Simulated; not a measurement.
## Gradients around a point defect in PbSe with Na replacing Pb

Defect: Na replacing Pb, cell charge -1, 54 atoms; a supercell of PbSe (rock salt type, Fm-3m) built from a structure deposited in the COD, with all atoms left at the host's positions.

Space group Fm-3m (No. 225); a = 18.3639 Å.

| site | Wyckoff | site symmetry | x | y | z |
| --- | --- | --- | --- | --- | --- |
| Na | 4a | m-3m | 0.0000 | 0.0000 | 0.0000 |
| Pb2 | 48h | m.m2 | 0.1667 | 0.1667 | 0.0000 |
| Pb5 | 32f | .3m | 0.3333 | 0.1667 | 0.1667 |
| Pb15 | 24e | 4m.m | 0.5000 | 0.5000 | 0.3333 |
| Se28 | 32f | .3m | 0.1667 | 0.1667 | 0.1667 |
| Se30 | 24e | 4m.m | 0.5000 | 0.5000 | 0.1667 |
| Se32 | 48i | m.m2 | 0.5000 | 0.3333 | 0.3333 |
| Se41 | 4b | m-3m | 0.5000 | 0.5000 | 0.5000 |

One atom of each set is listed; the run and its k-mesh use a cell of 54 atoms with edges of 12.99, 12.99, 12.99 Å.

Computed with an electronic-structure code: DFT, PBE, plane waves and PAW, scalar-relativistic, 420 eV cutoff, Γ-centred 2×2×2 k-points, Fermi–Dirac smearing 0.01 eV, cell charge -1.

V_zz is the principal component of the electric field gradient with the largest magnitude, η = (V_xx − V_yy)/V_zz and C_Q = eQV_zz/h.

Moments used: Q(23Na) = 104.0 mb. A dash for C_Q marks nuclei without such a moment.

(1) List the sites by distance from the defect with their parameters.

## Answers

(1) The run is not spin-polarised.

```tsv
site	atoms alike	distance (Å)	to the next image (Å)	V_zz (10²¹ V/m²)	η	C_Q (MHz)
Na	1	0.00	12.99	0.00	–	0
Se30	6	3.06	11.04	-7.96	0.00	–
Pb2	12	4.33	8.66	2.20	0.45	–
Se28	8	5.30	9.18	-0.11	0.00	–
Pb15	6	6.12	9.68	-2.73	0.00	–
Se32	12	6.84	6.84	0.87	0.12	–
Pb5	8	7.50	7.50	<0.005	–	–
Se41	1	9.18	9.18	0.00	–	–
```

In the pure host every site is cubic and has no gradient, so all of these come from the defect and its images.

The impurity has 6 Se at 3.06 Å.

The defect repeats with the cell of 54 atoms, so it feels its images. Se32, Pb5 and Se41 lie about as near to a second image as to the first, so V_zz and η there (zeros too) aren't those beside a lone defect. A uniform background compensates the cell's charge. Spin–orbit coupling is left out, which by the program's warning shifts gradients at and beside heavy atoms such as Pb by some per cent, and by up to a factor of two. With a gap of 0.4 eV on this mesh, small gradients can still move by 0.1 × 10²¹ V/m² or more as the k-mesh gets denser. The neighbours have not yet relaxed around the defect (largest force 0.19 eV/Å), so a real crystal will differ.

Hardware: 4 threads of Intel Xeon Platinum 8375C CPU @ 2.90GHz (Ice Lake) (x86_64; 16 cores open to the job, memory cap 10.0 GiB, no GPU), a shared host with a load of 0.6 a core. Wall time 69 s, CPU time 4.1 min, peak memory 7.5 GiB.
